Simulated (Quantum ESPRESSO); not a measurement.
The system is TiSe.

```
Se Ti
1.0
     3.55900    0.00000    0.00000
    -1.77950    3.08218    0.00000
     0.00000    0.00000    6.22000
Se Ti
2 2
Cartesian
  1.7795 1.0274 4.6650
  0.0000 2.0548 1.5550
  0.0000 0.0000 3.1100
  0.0000 0.0000 0.0000
```

Base run:

* Program: Quantum ESPRESSO 7.5
* Functional: PBE
* Potentials or basis: SSSP 1.3 efficiency PBE
* Cutoff: 748 eV
* Density cutoff: 5987 eV
* k mesh: 9 × 9 × 5
* Occupations: fermi-dirac, width 0.05 eV
* Spin: no spin polarisation
* Hubbard terms: Ti d U = 6 eV

Its results: band gap on the k mesh none (metal or under the smearing width); pressure 14.5 GPa.

**Question.** The run is repeated on the same cell with these changes: hubbard terms from Ti d U = 6 eV to none. What comes out?

**Answer.** Band gap on the k mesh none (metal or under the smearing width); pressure 4.6 GPa.

Caveats: U without spin polarisation on a metal has little footing (some runs).

Wall time of the runs with 4 atoms in the input: PBE single point, 77 s; PBE+U single point, 2.1 min. They ran on one thread of Arm Neoverse V1. The times give a sense of scale, and aren't a controlled comparison. The hosts were shared with other jobs.
